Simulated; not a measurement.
Set up this calculation, as the native input.

```
Task                  : relaxation of cell and atoms
Functional            : PBEsol
Potentials or basis   : built-in PAW
Cutoff                : 420 eV (not typed: the program's choice for these potentials)
k mesh                : 12 × 12 × 12
Occupations           : fermi-dirac, width 0.05 eV
Spin                  : no spin polarisation
Target pressure       : 30 GPa
Target pressure (GPa) : 30
```

Crystal: Zn.

```
Zn
1.0
     0.00000    1.96478    1.96478
     1.96478    0.00000    1.96478
     1.96478    1.96478    0.00000
Zn
1
Direct
  0.00000 0.00000 0.00000
```

This isn't the form of Zn at room conditions, which is hcp.

The input as run:

input.yaml

```yaml
crystal:
  lattice:
    - [0.0, 1.964776, 1.964776]
    - [1.964776, 0.0, 1.964776]
    - [1.964776, 1.964776, 0.0]
  atoms:
    - { symbol: Zn, position: [0.0, 0.0, 0.0] }
hamiltonian:
  xc: pbesol
  pseudopotentials: { kind: paw }
kpoints:
  mp_grid: { grid: [12, 12, 12] }
scf:
  occupations: { method: fermi_dirac, width: 0.05 }
output:
  forces: true
  stress: true
  eigenvalues: true
relax:
  f_tol: 0.01
  max_steps: 40
  cell: { stress_tol: 0.05, p_target: 30.0 }
```

Potentials or basis: built-in PAW.

The run is started by

```bash
$ dft run input.yaml --threads 2 --pin off --max-ram 5632MiB --backend cpu --events-out ev --progress --plain --runs-dir out
```

It gave:

The relaxed volume is 11.54 Å³/atom and the relaxed cell is a = 2.537 Å, b = 2.537 Å, c = 2.537 Å, α = 60.00°, β = 60.00°, γ = 60.00°. The space group after relaxing (to 0.05 Å) is Fm-3m (No. 225). The energy change on relaxing (the enthalpy is what falls) is +174.7 meV/atom and the ionic steps are 6. The pressure after relaxing is 30.0 GPa. The band gap on the k mesh is none (metal or under the smearing width).

Caveat: the volume moved by over 15 %; the plane-wave basis is chosen anew once the cell has moved, so the energies of steps on either side of that aren't comparable; the PAW data sets come from PBE, with cores solved anew for the run's functional, which leaves a small shift of forces and pressure.

It took 3.5 s on 2 threads of Arm Neoverse V1, with other jobs on the host, peak memory 0.28 GiB.
